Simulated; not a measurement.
A 7-atom cell of K₄HgP₂ started from a crystallographic database at its r2SCAN geometry, run at 2 levels of theory. Calculated for a static, non-magnetic cell.

The HSE06 input:
```yaml
crystal:
  lattice:
    - [2.8266439173, 1.6319636266, 9.0339526624]
    - [-2.8266439173, 1.6319636266, 9.0339526624]
    - [0.0, -3.2639272531, 9.0339526624]
  atoms:
    - { symbol: K, position: [0.3899217285, 0.3899217285, 0.3899217285] }
    - { symbol: K, position: [0.6100782715, 0.6100782715, 0.6100782715] }
    - { symbol: K, position: [0.2071259041, 0.2071259041, 0.2071259041] }
    - { symbol: K, position: [0.7928740959, 0.7928740959, 0.7928740959] }
    - { symbol: Hg, position: [0.0, 0.0, 0.0] }
    - { symbol: P, position: [0.0882320685, 0.0882320685, 0.0882320685] }
    - { symbol: P, position: [0.9117679315, 0.9117679315, 0.9117679315] }
kpoints:
  mp_grid: { grid: [4, 4, 4] }
  band_path:
    path:
      - [0.0, 0.0, 0.0]
      - [0.5, 0.5, 0.5]
      - [0.8115775828, 0.1884224172, 0.5]
      - [0.5, -0.1884224172, 0.1884224172]
      - [0.5, 0.0, 0.0]
      - [0.3442112086, -0.3442112086, 0.0]
      - [0.6557887914, 0.0, 0.3442112086]
      - [0.5, 0.0, 0.5]
      - [0.0, 0.5, 0.5]
    npoints: 1
hamiltonian:
  xc: hse06
scf:
  occupations: { method: fixed }
  n_extra_bands: 5
output:
  forces: true
  stress: true
  eigenvalues: true
```

Main results, then, where recorded, the levels near the gap in eV from the Fermi energy (columns number the bands from 0), one row a point of the path (Γ, T, H₂, H₀, L, S₀, S₂, F, F):
```
Crystal: 7 atoms, lattice volume = 250.041 Å³
Symmetry: 12 space group operations
Space group: R-3m (ITA 166)
```
```
Basis set: ecut = 420 eV, 4873 PW (Γ), FFT grids on a1−a3, a2−a3, a3
k-points: 13 of 64
Exchange kernel: α = 0.2500, screened, ω = 0.2079 Å⁻¹, Wigner–Seitz truncation, v(0) = 1046.5815 eV·Å³, q-mesh 4×4×4
hybrid outer 1: dexx = +1.463e-2 eV, tail = 3.49e-5 eV
hybrid outer 2: dexx = +6.109e-7 eV, tail = 2.55e-8 eV, Δε = 1.55e-3 eV, ΔF = 2.89e-3 eV/Å
hybrid SCF converged: 2 outer / 12 inner (+4 warm-up)
Free energy (F): -21486.507719 eV
Fermi energy:    3.810868 eV
--- Forces (eV/Å), atoms counted from 1 ---
  atom   1  K       0.00000      0.00000      0.05839
  atom   2  K       0.00000      0.00000    -0.05839
  atom   3  K       0.00000      0.00000    -0.00161
  atom   4  K       0.00000      0.00000      0.00161
  atom   5  Hg      0.00000      0.00000      0.00000
  atom   6  P       0.00000      0.00000    -0.05188
  atom   7  P       0.00000      0.00000      0.05188
--- Stress (GPa, compression-positive) ---
        0.204668       0.000000       0.000000
        0.000000       0.204668       0.000000
        0.000000       0.000000       0.130858
  P = ⅓ Tr σ = 0.1801 GPa (1.801 kbar)
```
```tsv
band_28	band_29	band_30	band_31	band_32	band_33	band_34	band_35
-1.115	-0.853	-0.853	-0.075	-0.075	1.628	3.754	3.754
-1.503	-0.816	-0.816	-0.123	-0.123	2.749	2.874	3.764
-1.296	-1.289	-1.075	-0.430	-0.308	2.512	2.523	3.308
-1.296	-1.289	-1.075	-0.430	-0.308	2.512	2.523	3.308
-1.647	-1.061	-0.750	-0.593	-0.042	2.079	3.174	3.536
-1.348	-1.229	-1.065	-0.455	-0.298	2.468	2.550	3.326
-1.348	-1.229	-1.065	-0.455	-0.298	2.468	2.550	3.326
-1.671	-1.099	-0.762	-0.719	0.000	2.377	2.979	3.301
-1.671	-1.099	-0.762	-0.719	0.000	2.377	2.979	3.301
```

HSE06 gives an indirect gap of 1.63 eV, from F to Γ; the least direct gap is 1.70 eV at Γ.

Task: In the first input these blocks are replaced (the band path and keys that only write files left aside):
```yaml
hamiltonian:
  xc: pbe0
```
What comes out?

Result:
```
Basis set: ecut = 420 eV, 4873 PW (Γ), FFT grids on a1−a2, a2, −a2+a3
k-points: 13 of 64
Exchange kernel: α = 0.2500, full range, Wigner–Seitz truncation, v(0) = 21190.8933 eV·Å³, q-mesh 4×4×4
hybrid outer 1: dexx = +2.379e-2 eV, tail = 5.54e-5 eV
hybrid outer 2: dexx = +2.558e-6 eV, tail = 3.35e-8 eV, Δε = 1.83e-3 eV, ΔF = 5.25e-3 eV/Å
hybrid SCF converged: 2 outer / 13 inner (+4 warm-up)
Free energy (F): -21484.864363 eV
Fermi energy:    3.450931 eV
--- Forces (eV/Å), atoms counted from 1 ---
  atom   1  K       0.00000      0.00000      0.05908
  atom   2  K       0.00000      0.00000    -0.05908
  atom   3  K       0.00000      0.00000    -0.00305
  atom   4  K       0.00000      0.00000      0.00305
  atom   5  Hg      0.00000      0.00000      0.00000
  atom   6  P       0.00000      0.00000    -0.06365
  atom   7  P       0.00000      0.00000      0.06365
--- Stress (GPa, compression-positive) ---
        0.176775       0.000000       0.000000
        0.000000       0.176775       0.000000
        0.000000       0.000000       0.061130
  P = ⅓ Tr σ = 0.1382 GPa (1.382 kbar)
```
```tsv
band_28	band_29	band_30	band_31	band_32	band_33	band_34	band_35
-1.106	-0.872	-0.872	-0.077	-0.077	2.266	4.461	4.461
-1.517	-0.837	-0.837	-0.123	-0.123	3.408	3.543	4.475
-1.338	-1.317	-1.091	-0.443	-0.316	3.195	3.202	3.988
-1.338	-1.317	-1.091	-0.443	-0.316	3.195	3.202	3.988
-1.704	-1.057	-0.772	-0.608	-0.047	2.744	3.855	4.242
-1.383	-1.271	-1.072	-0.473	-0.305	3.145	3.233	4.006
-1.383	-1.271	-1.072	-0.473	-0.305	3.145	3.233	4.006
-1.719	-1.104	-0.786	-0.746	0.000	3.061	3.647	4.000
-1.719	-1.104	-0.786	-0.746	0.000	3.061	3.647	4.000
```
PBE0 gives an indirect gap of 2.27 eV, from F to Γ; the least direct gap is 2.34 eV at Γ. The mean stress, +0.1 GPa, is small, and the program warns that its thresholds are loose for a hybrid's stress.

Totals of different functionals can't be compared.

Spin-orbit coupling is left out; in compounds of Pb, Bi, Tl or Hg it can lower a gap by up to about 1 eV, split its edges or invert the bands.

Wall time of the runs with 7 atoms in the input: PBE band structure, 10 s on 2 threads; PBE relaxation, 27 s on 2 threads; r2SCAN relaxation, 52 s on 2 threads; PBE0 single point, 60 s on one NVIDIA H100 GPU, with 2 threads; HSE06 single point, 82 s on one NVIDIA H100 GPU, with 2 threads. They ran on 2 threads of AMD EPYC 7R13 (Zen 3), plus one NVIDIA H100 GPU for 2 of the runs. The times give a sense of scale, and aren't a controlled comparison. The hosts were shared, so the times are rough. The program was a development build.
